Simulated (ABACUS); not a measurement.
# NiH under changes of volume

One of the cells (6.216 Å³/atom); the others are scaled copies at fixed shape and fractional positions:

```
Ni H
1.0
     0.00000    1.83867    1.83867
     1.83867    0.00000    1.83867
     1.83867    1.83867    0.00000
Ni H
1 1
Direct
  0.00000 0.00000 0.00000
  0.50000 0.50000 0.50000
```

The cell comes from a database or a generator and needn't be the stable form of this composition.

```yaml
Program: ABACUS 3.10.1
Functional: PBE
Potentials_or_basis: PseudoDojo NC SR 0.4.1 PBE standard
Cutoff: 1361 eV
Density_cutoff: 5442 eV
Basis: TZDP LCAO (the cutoffs set its grid)
k_mesh: 12 × 12 × 12
Occupations: fermi-dirac, width 0.05 eV
Spin: collinear spin, ferromagnetic start
Starting_moments: "[1.0, 0.0] μB"
```

```csv
volume (Å³/atom),energy over the lowest point (meV/atom),pressure (GPa)
5.843,?,?
5.967,26.80,18.8
6.092,14.47,13.2
6.216,6.12,8.4
6.340,1.42,3.9
6.465,0.00,0.0
6.589,1.36,-3.5
```

**Question.** What does the run at 5.843 Å³/atom give?

**Answer.** Energy over the lowest point 43.53 meV/atom; pressure 24.8 GPa.

Worked out: A Birch-Murnaghan fit of order 3 (a polynomial in V^(-2/3)) to the other rows has its minimum at 6.46 Å³/atom with B0 = V·E''(V) = 194 GPa and B' = 4.6. It gives 43.56 meV/atom at 5.843 Å³/atom, against the run's 43.53, and -dE/dV = 24.7 GPa, against 24.8.

Energies are extrapolated to zero smearing.

Caveats: the atomic orbitals were generated for these runs and aren't a published set; the basis of atomic orbitals isn't converged, which shifts pressures, moduli and gaps.

Cost: 7 timed runs behind this (PBE equation of state; inputs of 2 atoms) took 22 to 28 s of wall time each (median 25 s), on 4 MPI ranks of Intel Xeon at 2.6 GHz (Ice Lake). Launch command: `OMP_NUM_THREADS=1 mpirun -np 4 abacus > log`. The hosts were shared, so the times are rough.
